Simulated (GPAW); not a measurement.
Runs of GPAW 26.7.0 on Os. The structure is hexagonal, space group P6_3/mmc (No. 194). The conventional cell has a = 2.734 Å, b = 2.734 Å, c = 4.320 Å, α = 90.00°, β = 90.00°, γ = 120.00°. Os (site symmetry -6m2) is surrounded by 12 Os at 2.68 to 2.73 Å. 

```tsv
task	level	potentials or basis	spin	cell	k mesh	band path	band points	spin axis theta (degrees)	spin axis phi (degrees)	ranks	mesh quality	gap on the mesh (eV)	pressure (GPa)	relaxed volume (Å³/atom)
band structure	PW91	PAW data sets generated in the run's folder for this functional, pw	SOC, no magnetisation	as given	8 × 8 × 5	GMKGALHA,LM,KH	100	90	45	-	not flagged	-	6.5	-
band structure	revPBE	the program's PAW data sets (release 1.2.1) made for this functional, pw	SOC, no magnetisation	as given	8 × 8 × 5	GMKGALHA,LM,KH	60	90	45	-	not flagged	-	9.4	-
relaxation of cell and atoms	RPBE+D4	the program's PAW data sets (release 1.2.1) made for this functional, pw	off	relaxed	8 × 8 × 5	-	-	-	-	-	not flagged	none	-0.1	13.89
relaxation of cell and atoms	r2SCAN	GPAW PAW data sets (gpaw-data 1.2.1), pw	off	relaxed	8 × 8 × 5	-	-	-	-	-	not flagged	none	0.0	13.93
band structure	M06-L	GPAW PAW data sets (gpaw-data 1.2.1), pw	SOC, no magnetisation	as given	8 × 8 × 5	GMKGALHA,LM,KH	80	90	0	-	not flagged	-	-8.6	-
relaxation of cell and atoms	WC	PAW data sets generated in the run's folder for this functional, pw	off	relaxed	8 × 8 × 5	-	-	-	-	-	not flagged	none	0.0	13.88
relaxation of cell and atoms	PW91	PAW data sets generated in the run's folder for this functional, pw	off	relaxed	8 × 8 × 5	-	-	-	-	-	not flagged	none	0.0	14.20
relaxation of cell and atoms	revPBE+D3(BJ)	the program's PAW data sets (release 1.2.1) made for this functional, pw	off	relaxed	8 × 8 × 5	-	-	-	-	-	not flagged	none	-0.2	(b)
band structure	r4SCAN	GPAW PAW data sets (gpaw-data 1.2.1), pw	SOC, no magnetisation	as given	8 × 8 × 5	GMKGALHA,LM,KH	100	54.7	45	-	not flagged	-	(c)	-
relaxation of cell and atoms	PBEsol	PAW data sets generated in the run's folder for this functional, pw	off	relaxed	8 × 8 × 5	-	-	-	-	-	not flagged	none	0.0	(a)
```

Alike in all rows: cutoff (eV) 600; smearing fermi-dirac 0.05 eV.

Q: Fill in the values left out.

A: (a) 13.79; (b) 13.83; (c) -1.9.

Caveats: the real-space grid changes only in steps as the cell moves (some runs); spin-orbit coupling was added after a scalar SCF, so levels and gaps hold it while energy, forces, pressure and moments don't (some runs); this program's spin-orbit splittings come out too wide for heavy elements (some runs); the PAW data sets were made with another functional, which shifts forces and pressure a little (some runs); pairwise dispersion overbinds metals, which lowers pressure and volume (some runs).

A k mesh can miss the band edges, and rows without SOC leave out spin-orbit coupling on Os.

A gap of «none» marks a metal or a gap under the smearing width.

Runs at the PBE level aren't shown here.

Time and hardware: 10 timed runs behind this (inputs of 2 atoms) needed 29 s to 3.2 min of wall time each (median 66 s), on one thread of Arm Neoverse V1 or Arm Neoverse V2. For example: revPBE band structure, 29 s; WC cell relaxation, 42 s; PBEsol cell relaxation, 49 s; RPBE+D4 cell relaxation, 83 s; r4SCAN band structure, 2.1 min; r2SCAN cell relaxation, 3.2 min. This isn't a like-for-like benchmark. The hosts were shared with other jobs.
